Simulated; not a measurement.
Input and command of a calculation (plane waves; scalar-relativistic PAW potentials unless the input names others):

```yaml
crystal:
  lattice:
    - [-0.0072595, 1.4518993, 1.4518993]
    - [1.4518993, -0.0072595, 1.4518993]
    - [1.44463981, 1.44463981, 0.0]
  atoms:
    - { symbol: Cu, position: [0.0, 0.0, 0.0] }
basis:
  ecutwfc: 420
kpoints:
  mp_grid: { grid: [28, 28, 28] }
hamiltonian:
  xc: pbe
scf:
  occupations: { method: gaussian, width: 0.15 }
  max_iter: 60
output:
  forces: true
  eigenvalues: true
  stress: true
```

```bash
dft run input.yaml --threads 1 --pin off --max-ram 2560MiB --backend cpu --events-out ev --progress --plain --runs-dir out
```

Abridged log:
```
Pseudopotentials: kind: paw
Pseudopotential: Cu, paw, valence charge 19, recommended cutoff 420 eV (normal)
Functional definition: PBE
Crystal: 1 atom, lattice volume = 6.121 Å³
Basis set: ecut = 420 eV, 113 PW (Γ), exchange–correlation on 30×30×30 points (8 copies of the dense FFT grid, shifted against one another)
Bands: 14, of which v1, the nominal top of the filled ones, is band 10 counted from 1 (9 counted from 0)
Symmetry: 8 space group operations
Space group: Immm (ITA 71), of the structure as read, at distance tolerance 1.8e-5 Å
k-points: 3060 of 21952
Initial density: superposition of atomic densities (neutral atoms: chi_scale 0, normalization atom), corrected by the library's trained network
Initial wavefunctions: pseudopotential atomic-orbital guess
Functional: x = pbe(κ = 0.804, μ = 0.21951497), c = pbe(β = 0.06672455)
SCF iter   1: F=—  HF=-6620.510599 eV  |F-HF|=—  |Δ(HF+E_count)|=         —  Δρ=2.79e-2  dr2=2.25e-2  ethr=1.77e-3  ⟨swp⟩=5.2  Hψ=242522  notcnv=0
SCF iter   2: F=—  HF=-6620.510108 eV  |F-HF|=—  |Δ(HF+E_count)|=   4.91e-4  Δρ=1.63e-2  dr2=7.06e-3  ethr=1.18e-4  ⟨swp⟩=2.1  Hψ=96575  notcnv=0  defer=1134
SCF iter   3: F=—  HF=-6620.506350 eV  |F-HF|=—  |Δ(HF+E_count)|=   3.76e-3  Δρ=3.65e-3  dr2=3.88e-4  ethr=3.71e-5  ⟨swp⟩=2.1  Hψ=70411  notcnv=0  defer=1137
SCF iter   4: F=—  HF=-6620.507162 eV  |F-HF|=—  |Δ(HF+E_count)|=   8.12e-4  Δρ=8.66e-4  dr2=1.87e-5  ethr=2.04e-6  ⟨swp⟩=2.3  Hψ=65598  notcnv=0  defer=1137
SCF iter   5: F=—  HF=-6620.507152 eV  |F-HF|=—  |Δ(HF+E_count)|=   9.71e-6  Δρ=7.38e-5  dr2=1.15e-7  ethr=9.86e-8  ⟨swp⟩=2.4  Hψ=69375  notcnv=0  defer=1136
SCF iter   6: F=-6620.507153 eV  HF=-6620.507153 eV  |F-HF|=1.47e-10  |Δ(HF+E_count)|=   2.89e-7  Δρ=4.32e-6  dr2=4.00e-10  ethr=5.26e-10  ⟨swp⟩=8.0  Hψ=234711  notcnv=0
SCF 1 converged in 6 iterations: F = -6620.507153 eV  dr2 = 4.00e-10
  Residual-converged pass: ⟨swp⟩=1.0  Hψ=55087  notcnv=0  max |occ|·‖R‖ = 4.7e-6 eV (tolerance 6.7e-6 eV) dr2=4.00e-10  dr2_onsite=1.70e-9  max |Δocc| = 5.3e-10
SCF converged after 6 iterations
Free energy (F): -6620.507153 eV
Harris-Foulkes:  -6620.507153 eV  (|F-HF|=1.47e-10)
Internal energy: -6620.504775 eV  (E = F + TS)
E sigma→0 (E₀):  -6620.505964 eV
Entropy (-TS):   -0.002378 eV (-2.378 meV/atom)
Fermi energy:    37.330504 eV
--- Forces (eV/Å), atoms counted from 1 ---
  atom   1  Cu     0.00000000     0.00000000     0.00000000
--- Stress (GPa, compression-positive) ---
      490.414959       7.252515       0.000000
        7.252515     490.414959       0.000000
        0.000000       0.000000     490.247785
  P = ⅓ Tr σ = 490.3592 GPa (4903.592 kbar)
```

Q: The run was meant for a cell not far from equilibrium. Find the fault.

A: The fault is a lattice far too small (lattice vectors times 0.800). Setting it back cures it. The run converged all the same, with an energy at zero smearing 4.7 eV/atom above the reference's, pressure 490.36 GPa, largest force 0.000 eV/Å, no gap on the mesh, so convergence alone doesn't show that an input is right. A reference run of the cell with lattice vectors -0.0091 1.8149 1.8149; 1.8149 -0.0091 1.8149; 1.8058 1.8058 0.0000 Å and the atoms in their places converged with pressure -0.01 GPa, largest force 0.000 eV/Å, no gap on the mesh.

The run took 82 s on 1 thread of Intel(R) Xeon(R) Processor @ 2.50GHz (Skylake/Cascade Lake), with other jobs on the host, peak memory 0.65 GiB.